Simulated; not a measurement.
**Two inputs for Ti6O**

This input was run with an electronic-structure code:

```yaml
crystal:
  lattice:
    - [5.105300459, 0.0, 0.0]
    - [-2.5526502295, 4.4213198915, 0.0]
    - [0.0, 0.0, 9.45492186]
  atoms:
    - { symbol: Ti, position: [0.66819234, 0.6637988, 0.38118347] }
    - { symbol: Ti, position: [0.33180766, 0.99560646, 0.88118347] }
    - { symbol: Ti, position: [0.6637988, 0.99560646, 0.61881653] }
    - { symbol: Ti, position: [0.6637988, 0.66819234, 0.88118347] }
    - { symbol: Ti, position: [0.3362012, 0.33180766, 0.11881653] }
    - { symbol: Ti, position: [0.99560646, 0.33180766, 0.38118347] }
    - { symbol: Ti, position: [0.3362012, 0.00439354, 0.38118347] }
    - { symbol: Ti, position: [0.66819234, 0.00439354, 0.11881653] }
    - { symbol: Ti, position: [0.00439354, 0.3362012, 0.88118347] }
    - { symbol: Ti, position: [0.33180766, 0.3362012, 0.61881653] }
    - { symbol: Ti, position: [0.00439354, 0.66819234, 0.61881653] }
    - { symbol: Ti, position: [0.99560646, 0.6637988, 0.11881653] }
    - { symbol: O, position: [0.6666666667, 0.3333333333, 0.25] }
    - { symbol: O, position: [0.3333333333, 0.6666666667, 0.75] }
kpoints:
  mp_grid: { grid: [8, 8, 4] }
scf:
  occupations: { method: gaussian, width: 0.3 }
hamiltonian:
  xc: pbe
  pseudopotentials: { kind: paw }
output:
  forces: true
  stress: true
  populations: true
  efg:
    quadrupole_moments_barn: { Ti: 0.247, O: -0.02558 }
    contact_densities: true
```

It converged. Of its output the block on the nuclei alone is shown, without the SCF iterations, energies, forces and stress (one atom of each set):

```
--- PAW observables at the nuclei: V_zz in 10²¹ V/m², potentials from the cell's mean, atoms counted from 1 ---
  atom   1  Ti V_zz =    -2.470324   η = 0.4522   by run symmetry: allowed   C_q = -14.7538 MHz
            electrostatic potential = -2531.633193 V   contact ρ = 56789.370679 e/Å³
  atom  13  O  V_zz =    -0.114087   η = 0.0000   by run symmetry: allowed   C_q = +0.0706 MHz
            electrostatic potential = -625.595122 V   contact ρ = 2156.966934 e/Å³
```

**Question.** Can these gradients be trusted, and how do they compare with a run on standard settings?

**Answer.** They agree with the standard run. Against the standard input the change is `scf.occupations.method`: fermi_dirac → gaussian; `scf.occupations.width`: 0.05 → 0.3. A site carries the number of its first atom; V_zz in 10²¹ V/m².

```csv
site,atom,V_zz standard,η standard,V_zz here,η here
Ti,1,-2.52,0.44,-2.47,0.45
O,13,-0.11,0.00,-0.11,0.00
```

The largest change of V_zz is on Ti, from -2.52 to -2.47. In per cent, |V_zz| changes by -2 on Ti (all sites that start above 2). SCF iterations: 7 and 7. In the changed run the smearing of 0.30 eV is wide against a gap of 0.0 eV, yet the gradients stay close to the reference.

On the reference run: The run finds no gap above 0.1 eV (a metal, or nearly one), so the gradients can move by 10 % or more with the k-mesh. Semilocal functionals can leave a metal where correlation in the d or f shell opens a gap in the real compound, and that would change the values at and beside Ti.

Of two timed runs behind this (inputs of 14 atoms), the shorter needed 29 s of wall time and the longer 31 s, on one thread of Intel Xeon 6975P-C (Granite Rapids). Launch command: `dft run input.yaml --threads 1 --pin off --max-ram 2560MiB --backend cpu --events-out ev --progress --plain --runs-dir out`. The hosts were shared, and the program was a development build.
